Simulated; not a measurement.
SiO₂ (P3_121), a vibration from a frozen displacement

Computed with DFT r2SCAN, scalar-relativistic, plane waves, PAW. Settings: plane waves to 500 eV, k-mesh 6×6×4 (Γ-centred), Gaussian smearing 0.05 eV. No spin polarisation. Energies are free energies at this smearing, counted from the undisturbed cell; pressure is positive in compression.

Zero of the scan (relaxed at this level):

```xyz
9
Lattice="4.9250 0.0000 0.0000 -2.4625 4.2651 0.0000 0.0000 0.0000 5.4175" Properties=species:S:1:pos:R:3 pbc="T T T"
Si    2.3115    0.0000    1.8058
Si   -1.1558    2.0018    3.6116
Si    1.3067    2.2633    0.0000
O     1.3750    1.1448    1.1644
O     3.2461    0.6184    2.9702
O     2.7664    2.5020    4.7760
O     0.3039    1.7632    4.2531
O    -1.0875    3.1204    2.4473
O     0.7836    3.6467    0.6414
```

Every Si atom is moved by x along the Cartesian unit vector (0.707, 0.707, 0.000); the cell and all other atoms stay fixed. The cell's volume is 113.80 Å³; the moved atoms weigh 84.255 u together and the others 95.994 u.

```csv
x (Å),ΔE (meV/cell),total force on the moved atoms along the move (eV/Å),pressure (GPa)
-0.5000,19665.69,98.1811,56.2167
-0.3750,9802.28,61.3630,30.1752
-0.2500,3912.21,34.3689,12.6698
-0.1250,896.33,14.8872,2.9762
0.0000,0.00,0.0000,-0.0259
0.1250,802.41,-12.5990,2.6690
0.2500,3110.01,-24.2072,10.1699
0.3750,6822.42,-35.0188,21.5658
0.4375,9166.19,-39.9020,28.3697
0.5000,11798.03,-44.2017,35.6620
```

Question: What frequency belongs to this motion?

Answer: The force constant is k = −dF/dx = 109.945 eV/Å², from the parabola through x = -0.1250, 0 and 0.1250. In every cell the moved atoms swing against the rest, so the mass is μ = m₁m₂/(m₁ + m₂) = 44.871 u, and ν̃ = 521.5 cm⁻¹ × √(|k|/μ) = 816 cm⁻¹. The pattern needn't be a normal mode: ν̃² is then a weighted mean of the squared nonzero frequencies at the zone centre of this cell, taken without macroscopic field, so it lies between the lowest and the highest of them.

Question: How far does the harmonic law reach?

Answer: At x = -0.500 Å, kx²/2 = 13743.12 meV against the computed 19665.69 meV (+43.1 %): the well stiffens in this direction at large amplitude.

Time and hardware: 10 of the runs behind this (r2SCAN single point; inputs of 9 atoms) took 9.4 to 13 s of wall time each (median 12 s), on 2 threads of Intel Xeon 6975P-C (Granite Rapids) or virtual AMD Turin (Zen 5). Launch command: `dft run input.yaml --threads 2 --pin off --max-ram 5120MiB --backend cpu --events-out ev --progress --plain --runs-dir out`. The hosts were shared with other jobs. The program was a development build.
